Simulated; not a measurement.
Crystal: ZnSiP2.

```
CELL_PARAMETERS angstrom
-2.68670 2.68670 5.23003
2.68670 -2.68670 5.23003
2.68670 2.68670 -5.23003
ATOMIC_POSITIONS crystal
Zn 0.75000 0.25000 0.50000
Zn 0.00000 0.00000 0.00000
P 0.14230 0.62500 0.01730
P 0.60770 0.12500 0.98270
P 0.87500 0.85770 0.48270
P 0.37500 0.39230 0.51730
Si 0.25000 0.75000 0.50000
Si 0.50000 0.50000 0.00000
```

The cell is a database's computed one.

Base run:

| Item | Value |
| --- | --- |
| Program | unnamed code |
| Functional | PBEsol |
| Potentials or basis | all-electron LAPW, scalar-relativistic |
| Cutoff | 256 eV |
| Density cutoff | 1022 eV |
| Basis error allowed | 0.002 eV/atom |
| k mesh | 7 × 7 × 7 |
| Occupations | fermi-dirac, width 0.05 eV |
| Spin | no spin polarisation |

Its results: band gap on the k mesh 1.19 eV, direct; pressure -0.7 GPa; largest force 0.162 eV/Å.

Task: After a change of settings the same cell gave: band gap on the k mesh 1.31 eV, direct; pressure 2.2 GPa; largest force 0.056 eV/Å. Which change was it?
A. basis error allowed from 0.002 eV/atom to 0.001 eV/atom
B. functional from PBEsol to LDA
C. functional from PBEsol to PBE

Result: C.

PBE binds less tightly than PBEsol, so the same cell stands under more pressure.

Not every run made on this cell is shown here.

Wall time of the runs with 8 atoms in the input: PBEsol single point, 63 s; PBEsol band structure, 83 s; LDA band structure, 84 s; PBE band structure, 89 s. They ran on 4 threads of Arm Neoverse V1 or Intel Xeon Platinum 8375C (Ice Lake). This isn't a like-for-like benchmark. The hosts were shared, and the program was a development build.
